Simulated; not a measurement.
La2Ce2O7 — ¹³⁹La nuclear quadrupole resonance

Cell: a Materials Project structure (computed, not necessarily an observed phase), taken as it stands.

Space group Fd-3m:1 (No. 227); a = 11.1774 Å.

| site | Wyckoff | site symmetry | x | y | z |
| --- | --- | --- | --- | --- | --- |
| La | 16c | .-3m | 0.6250 | 0.3750 | 0.8750 |
| Ce | 16d | .-3m | 0.3750 | 0.1250 | 0.8750 |
| O9 | 8a | -43m | 0.5000 | 0.5000 | 0.0000 |
| O11 | 48f | 2.mm | 0.7806 | 0.5000 | 0.0000 |

One atom of each set is listed; the run and its k-mesh use a cell of 22 atoms with edges of 7.90, 7.90, 7.90 Å.

Level of theory: DFT, PBE, plane waves and PAW, scalar-relativistic, 420 eV cutoff, Γ-centred 4×4×4 k-points, Fermi–Dirac smearing 0.02 eV.

¹³⁹La: I = 7/2, Q = 206.0 mb (year-2017 value). Static lattice, zero field.

(1) At which frequencies do the ¹³⁹La NQR lines lie?

Answers

(1) For I = 7/2 and η = 0 the lines are |C_Q|/14 times 1, 2 and 3; η shifts the lowest up most.

| site | atoms | V_zz (10²¹ V/m²) | C_Q (MHz) | η | line frequencies (MHz) |
| --- | --- | --- | --- | --- | --- |
| La | 4 | -12.00 | -59.8 | 0.00 | 4.27, 8.54, 12.8 |

An axis of threefold or higher order runs through La, so V_zz lies along it and η is zero.

Without spin–orbit coupling (the program notes it for La) the gradients can shift by some per cent, and by up to a factor of two, as the program warns.

Time and hardware: the run behind this (22 atoms in its input) took 52 s of wall time on one thread of Arm Neoverse V1. The command was `dft run input.yaml --threads 1 --pin off --max-ram 2560MiB --backend cpu --events-out ev --progress --plain --runs-dir out`. The host was shared, so the time is rough. The program was a development build.
